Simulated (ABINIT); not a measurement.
# NbTe (P-6m2) in ABINIT: single point with PBEsol

Aim: the single point of NbTe with PBEsol.

Program: ABINIT 10.8.3 (patched build). These are calculated values, not measurements. Logs are shortened: lines on timing, memory, paths and dates and some standing lists are left out, and cuts for length are marked. The log counts tension as positive stress, the text compression.

## (1) The undisturbed crystal

Symmetry: P-6m2, No. 187, hexagonal system. The conventional cell has a = 3.703 Å, b = 3.703 Å, c = 3.694 Å, α = 90.00°, β = 90.00°, γ = 120.00°. Te (site symmetry -6m2) is surrounded by 6 Nb at 2.83 Å. Nb (site symmetry -6m2) has 6 Te at 2.83 Å as nearest neighbours.

The cell comes from a database or a generator and needn't be the stable form of this composition.

## (2) Single point, PBEsol (atoms moved at random, drawn with an rms of 0.05 Å)

Contents of run.abi:

```
# Pseudopotentials
pp_dirpath "./"
pseudos "Te.upf, Nb.upf"

# Structure
acell 6.9976074372 6.9976074372 6.9810470366
rprim
     1.0000000000     0.0000000000     0.0000000000
    -0.5000000000     0.8660254038     0.0000000000
     0.0000000000     0.0000000000     1.0000000000
ntypat 2
znucl 52 41
natom 2
typat 1 2
xred
     0.6653620000     0.3295180000    -0.0056360000
     0.0006730000    -0.0027150000     0.5068540000
chkprim 0
chksymtnons 0
tolsym 1.0e-6

# Plane-wave basis
ecut 1115.666836 eV

# k points
kptopt 1
ngkpt 8 8 7
nshiftk 1
shiftk 0.0 0.0 0.0

# Exchange and correlation
ixc -116133

# Bands and occupations
nband 19
occopt 3
tsmear 0.05 eV

# SCF cycle
nstep 100
tolvrs 1.0e-10

# Output
iomode 3
prtwf 0
prteig 0
prtebands 0
enunit 2
prtden 1
prtvha 1
prtvclmb 1
prtpot 1
prtelf 1
```

Potentials or basis: PseudoDojo NC SR PBEsol v0.4.1 standard.

On the command line:

```
$ abinit run.abi > log 2>&1
```

run.abo:

```text
.Version 10.8.3 of ABINIT
 Symmetries : space group P1 (#  1); Bravais aP (primitive triclinic)
================================================================================
 Values of the parameters that define the memory need of the present run
     intxc =       0    ionmov =       0      iscf =       7    lmnmax =       6
     lnmax =       6     mgfft =      45  mpssoang =       3    mqgrid =    3001
     natom =       2  nloc_mem =       1    nspden =       1   nspinor =       1
    nsppol =       1      nsym =       1    n1xccc =    2501    ntypat =       2
    occopt =       3   xclevel =       2
       mpw =        3734          nfft =       91125          nkpt =         226
================================================================================
================================================================================

--------------------------------------------------------------------------------
------------- Echo of variables that govern the present computation ------------
--------------------------------------------------------------------------------
 -outvars: echo values of preprocessed input variables --------
            acell      6.9976074372E+00  6.9976074372E+00  6.9810470366E+00 Bohr
              amu      1.27600000E+02  9.29063800E+01
          chkprim           0
      chksymtnons           0
             ecut      4.10000000E+01 Hartree
           enunit           2
                       outvar_i_n : Printing only first  50 k-points.
              ixc     -116133
                       outvar_i_n : Printing only first  50 k-points.
         kptrlatt        8    0    0      0    8    0      0    0    7
          kptrlen      4.88673293E+01
            natom           2
            nband          19
            ngfft          45      45      45
             nkpt         226
            nstep         100
             nsym           1
           ntypat           2
                       prtocc : prtvol=0, do not print more k-points.
           occopt           3
        prtebands           0
           prteig           0
           prtelf           1
           prtpot           1
         prtvclmb           1
           prtvha           1
            prtwf           0
            rprim      1.0000000000E+00  0.0000000000E+00  0.0000000000E+00
                      -5.0000000000E-01  8.6602540380E-01  0.0000000000E+00
                       0.0000000000E+00  0.0000000000E+00  1.0000000000E+00
          spgroup           1
           tolsym      1.00000000E-06
           tolvrs      1.00000000E-10
           tsmear      1.83746611E-03 Hartree
            typat      1  2
                       outvars : Printing only first  50 k-points.
           xangst      1.8537200856E+00  1.0567213512E+00 -2.0820573182E-02
                       7.5188894869E-03 -8.7066517412E-03  1.8724256209E+00
            xcart      3.5030232759E+00  1.9969139451E+00 -3.9345181098E-02
                       1.4208641901E-02 -1.6453187264E-02  3.5383716147E+00
             xred      6.6536200000E-01  3.2951800000E-01 -5.6360000000E-03
[... 122 lines left out ...]
 rms dE/dt=  3.3992E-02; max dE/dt=  5.8483E-02; dE/dt below (all hartree)
    1      -0.006750021417     -0.000519332581     -0.058485965153
    2       0.006749899145      0.000519774979      0.058483284512

 cartesian coordinates (angstrom) at end:
    1      1.85372008560333     1.05672135117758    -0.02082057318194
    2      0.00751888948691    -0.00870665174117     1.87242562092912

 cartesian forces (hartree/bohr) at end:
    1      0.00096460973858     0.00064265114255     0.00837762939084
    2     -0.00096460973858    -0.00064265114255    -0.00837762939084
 frms,max,avg= 4.8829003E-03 8.3776294E-03   8.737E-09 -3.146E-08  1.920E-07 h/b

 cartesian forces (eV/Angstrom) at end:
    1      0.04960222709910     0.03304645043813     0.43079502411980
    2     -0.04960222709910    -0.03304645043813    -0.43079502411980
 frms,max,avg= 2.5108883E-01 4.3079502E-01   4.493E-07 -1.618E-06  9.873E-06 e/A
 length scales=  6.997607437200  6.997607437200  6.981047036600 bohr
              =  3.702974384099  3.702974384099  3.694210997504 angstroms
 Fermi (or HOMO) energy (hartree) =   0.41288   Average Vxc (hartree)=  -0.44235
 Eigenvalues (hartree) for nkpt= 226  k points:
 kpt#   1, nband= 19, wtk=  0.00223, kpt=  0.0000  0.0000  0.0000 (reduced coord)
  -1.62741   -0.98593   -0.98592   -0.98578   -0.98568   -0.98566   -0.75353   -0.74631
  -0.74619   -0.11260    0.29616    0.29648    0.29997    0.32795    0.41810    0.41860
   0.50164    0.50309    0.51449
      occupation numbers for kpt#   1
   2.00000    2.00000    2.00000    2.00000    2.00000    2.00000    2.00000    2.00000
   2.00000    2.00000    2.00000    2.00000    2.00000    2.00000    0.11001    0.08491
   0.00000    0.00000    0.00000
 prteigrs : prtvol=0 or 1, do not print more k-points.

 Fermi (or HOMO) energy (eV) =  11.23501   Average Vxc (eV)= -12.03698
 Eigenvalues (   eV  ) for nkpt= 226  k points:
 kpt#   1, nband= 19, wtk=  0.00223, kpt=  0.0000  0.0000  0.0000 (reduced coord)
 -44.28407  -26.82839  -26.82819  -26.82456  -26.82166  -26.82114  -20.50471  -20.30811
 -20.30494   -3.06392    8.05884    8.06771    8.16259    8.92401   11.37720   11.39081
  13.65032   13.68974   13.99990
 prteigrs : prtvol=0 or 1, do not print more k-points.

--- !EnergyTerms
iteration_state     : {dtset: 1, }
comment             : Components of total free energy in Hartree
kinetic             :  7.52749940423888E+01
hartree             :  3.09689249944669E+01
xc                  : -3.74302892794577E+01
Ewald energy        : -1.13431354228693E+02
psp_core            :  5.14233170723856E+00
local_psp           : -1.05485590520708E+02
non_local_psp       : -2.19831118340619E+01
internal            : -1.66944095118826E+02
'-kT*entropy'       : -4.27226327888697E-04
total_energy        : -1.66944522345154E+02
total_energy_eV     : -4.54279187918478E+03
band_energy         : -1.52100642896001E+01
...

 Cartesian components of stress tensor (hartree/bohr^3)
  sigma(1 1)=  1.58003231E-04  sigma(3 2)= -7.57315759E-07
  sigma(2 2)=  1.63247146E-04  sigma(3 1)= -1.13786440E-06
  sigma(3 3)=  1.58658797E-04  sigma(2 1)= -3.93064844E-06

-Cartesian components of stress tensor (GPa)         [Pressure= -4.7065E+00 GPa]
- sigma(1 1)=  4.64861555E+00  sigma(3 2)= -2.22809989E-02
- sigma(2 2)=  4.80289685E+00  sigma(3 1)= -3.34771266E-02
- sigma(3 3)=  4.66790297E+00  sigma(2 1)= -1.15643670E-01

== END DATASET(S) ==============================================================
================================================================================

 -outvars: echo values of variables after computation  --------
            acell      6.9976074372E+00  6.9976074372E+00  6.9810470366E+00 Bohr
           etotal     -1.6694452235E+02
            fcart      9.6460973858E-04  6.4265114255E-04  8.3776293908E-03
                      -9.6460973858E-04 -6.4265114255E-04 -8.3776293908E-03
            rprim      1.0000000000E+00  0.0000000000E+00  0.0000000000E+00
                      -5.0000000000E-01  8.6602540380E-01  0.0000000000E+00
                       0.0000000000E+00  0.0000000000E+00  1.0000000000E+00
           strten      1.5800323111E-04  1.6324714592E-04  1.5865879696E-04
                      -7.5731575886E-07 -1.1378644042E-06 -3.9306484425E-06
           xangst      1.8537200856E+00  1.0567213512E+00 -2.0820573182E-02
                       7.5188894869E-03 -8.7066517412E-03  1.8724256209E+00
             xred      6.6536200000E-01  3.2951800000E-01 -5.6360000000E-03
                       6.7300000000E-04 -2.7150000000E-03  5.0685400000E-01
 Calculation completed.
```

It took 9.5 min on 1 thread of Arm Neoverse V1, shared host; peak memory 0.32 GiB.

Results:

```yaml
Free_energy: -4542.7919 eV
Pressure: -4.7 GPa
Largest_force: 0.435 eV/Å
Band_gap_on_the_k_mesh: none (metal or under the smearing width)
Valence_electrons_inside_the_program's_atomic_spheres: Te 11.96; Nb 9.45
```

Forces in eV/Å, atoms in the order of the input:
```
Te   0.050  0.033  0.431
Nb  -0.050 -0.033 -0.431
```
